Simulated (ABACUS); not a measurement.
Set up this calculation in ABACUS 3.10.1, as the native input.

* Task: single point
* Functional: PBE
* Potentials or basis: PseudoDojo NC SR 0.4.1 PBE standard
* Cutoff: 1143 eV
* Density cutoff: 4572 eV
* Basis: plane waves
* k mesh: 8 × 8 × 8
* Occupations: fermi-dirac, width 0.05 eV
* Spin: no spin polarisation
* Radial cutoff of the potentials (pseudo_rcut): 10 bohr
* SCF threshold on the density: 1e-08
* Max SCF steps: 100
* Eigensolver: dav
* Mixing: broyden
* Mixing share: 0.7
* Symmetry key: 1
* Bands: 18

HfTc:

```xyz
2
Lattice="3.2700 0.0000 0.0000 0.0000 3.2700 0.0000 0.0000 0.0000 3.2700" Properties=species:S:1:pos:R:3 pbc="T T T"
Hf   -0.0180    0.0184    0.0102
Tc    1.6440    1.6496    1.6259
```

The cell isn't the ideal one: atoms moved at random, drawn with an rms of 0.05 Å.

These files were run (other wordings do the same):

INPUT

```
INPUT_PARAMETERS
suffix              HfTc
calculation         scf
basis_type          pw
pseudo_dir          ./
symmetry            1
dft_functional      pbe
ecutwfc             84
pseudo_rcut         10
nspin               1
nbands              18
ks_solver           dav
smearing_method     fd
smearing_sigma      0.00367493
scf_thr             1e-08
scf_nmax            100
mixing_type         broyden
mixing_beta         0.7
cal_force           1
cal_stress          1
out_chg             1
out_pot             2
out_elf             1
```

STRU

```
ATOMIC_SPECIES
Hf 178.4900 Hf.upf
Tc 97.9072 Tc.upf

LATTICE_CONSTANT
1.8897261246

LATTICE_VECTORS
3.2700000000 0.0000000000 0.0000000000
0.0000000000 3.2700000000 0.0000000000
0.0000000000 0.0000000000 3.2700000000

ATOMIC_POSITIONS
Direct

Hf
0.0
1
-0.0055180000 0.0056370000 0.0031120000 1 1 1

Tc
0.0
1
0.5027560000 0.5044670000 0.4972200000 1 1 1
```

KPT

```
K_POINTS
0
Gamma
8 8 8 0 0 0
```

Potentials or basis: PseudoDojo NC SR 0.4.1 PBE standard, plane waves.

Launch:

```console
$ OMP_NUM_THREADS=1 mpirun -np 4 abacus > log
```

It gave:

```
Pressure               : -0.3 GPa
Largest force          : 0.252 eV/Å
Band gap on the k mesh : none (metal or under the smearing width)
```

It took 76 s on 4 MPI ranks on Intel(R) Xeon(R) 6975P-C (Granite Rapids), with other jobs on the host, peak memory 0.52 GiB a rank.
